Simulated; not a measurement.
**Energy ranking of FeN₂ structures**

Computed with DFT PBE, scalar-relativistic, plane waves, PAW. All cells share a 420 eV cutoff and Γ-centred k meshes spaced at most 0.3 Å⁻¹ (0.19 for metals, 2π included).

These are static lattice energies at zero pressure. Larger cells and other orderings weren't all tried, so the list isn't exhaustive. The k mesh leaves about 4 meV/atom of noise in metals. No dispersion correction is applied, so the spacing between layers, chains or molecules is poorly fixed, and with it the volume and density (FeN2 I4/mmm). Magnetic atoms first started from parallel or listed moments, and other orders weren't tried. A dash marks a run without spin. The functional can misorder magnetic and non-magnetic phases.

```
#                started from         space group  atoms  V (Å³/atom)  ΔE (meV/atom)  gap on mesh (eV)  net m per atom / largest site m (μB)
1               database cell       Pnnm (No. 58)      6          7.7              0              0.00                           0.03 / 0.09
2  MoSi2 (C11b) type, changed    I4/mmm (No. 139)      3         13.3            660              0.00                           0.96 / 2.69
3                anatase type  I4_1/amd (No. 141)      6         10.1            726              0.00                                     -
```

The lowest structure: Space group Pnnm (No. 58), orthorhombic, a = 3.856 Å, b = 4.619 Å, c = 2.577 Å. Around Fe lie 6 N at 1.94–1.97 Å; N has 1 N at 1.33 Å. Its energy against the elements is 0.20 eV/atom, so it is unstable even against them. Formation energies are uncorrected and refer to the lowest elemental structures computed at the same level (N₂ as a molecule).

```
Fe N
1.0
     3.85622    0.00000    0.00000
     0.00000    4.61936    0.00000
     0.00000    0.00000    2.57703
Fe N
2 4
Direct
  0.00000 0.00000 0.50000
  0.50000 0.50000 0.00000
  0.87068 0.40539 0.50000
  0.62932 0.90539 0.00000
  0.12932 0.59461 0.50000
  0.37068 0.09461 0.00000
```

The second: Space group I4/mmm (No. 139), tetragonal, a = 2.886 Å, c = 9.590 Å. Around Fe lie 8 N at 2.14 Å; around N lie 1 N at 1.30 Å.

Timing: 7 of the runs behind this needed 4 s to 7.6 min of wall time each (median 25 s), on 1 to 2 threads of Arm Neoverse V2 or Intel Xeon Platinum 8375C (Ice Lake), where recorded. Of these: PBE relaxation (2 atoms), 25 s on one thread; PBE cell relaxation (4 runs), 12 s to 7.6 min each on 1 to 2 threads. Launch command of the longest: `dft run input.yaml --threads 1 --pin off --max-ram 2560MiB --backend cpu --events-out ev --progress --plain --runs-dir out`. The times give a sense of scale, and aren't a controlled comparison. Some hosts were shared, so the times are rough. The program was a development build.
